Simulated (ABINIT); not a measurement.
# TiPd: band structure with PBE

Crystal: TiPd.

```xyz
2
Lattice="3.1800 0.0000 0.0000 0.0000 3.1800 0.0000 0.0000 0.0000 3.1800" Properties=species:S:1:pos:R:3 pbc="T T T"
Pd    0.0000    0.0000    0.0000
Ti    1.5900    1.5900    1.5900
```

* Program: ABINIT 10.8.3 (patched build)
* Task: band structure
* Functional: PBE
* Potentials or basis: PseudoDojo NC SR PBE v0.4.1 standard
* Cutoff: 1143 eV
* k mesh: 8 × 8 × 8
* Occupations: fermi-dirac, width 0.05 eV
* Spin: no spin polarisation

The pressure is -0.5 GPa, the band gap on the k mesh is none (metal or under the smearing width) and the valence electrons inside the program's atomic spheres are Pd 15.23; Ti 9.42.

Levels at the corners of the path, in eV from the Fermi level:
```
point  band 11  band 12  band 13  band 14  band 15  band 16  band 17  band 18  band 19  band 20
    Γ    -5.06    -2.97    -2.97    -2.97     0.47     0.47     2.13     2.13     2.13     8.00
    X    -3.44    -3.28    -3.28    -2.59    -0.81    -0.53     0.39     0.39     1.54     2.89
    M    -3.90    -3.90    -1.90    -0.70     0.51     0.51     0.89     2.16     2.16     2.27
    Γ    -5.06    -2.97    -2.97    -2.97     0.47     0.47     2.13     2.13     2.13     8.00
    R    -4.32    -1.86    -1.86    -1.64    -1.64    -1.64     2.33     2.33     6.82     8.18
    X    -3.44    -3.28    -3.28    -2.59    -0.81    -0.53     0.39     0.39     1.54     2.89
```

Run time: 110 s on 1 thread of Arm Neoverse V1, on a shared host, peak memory 0.1 GiB.
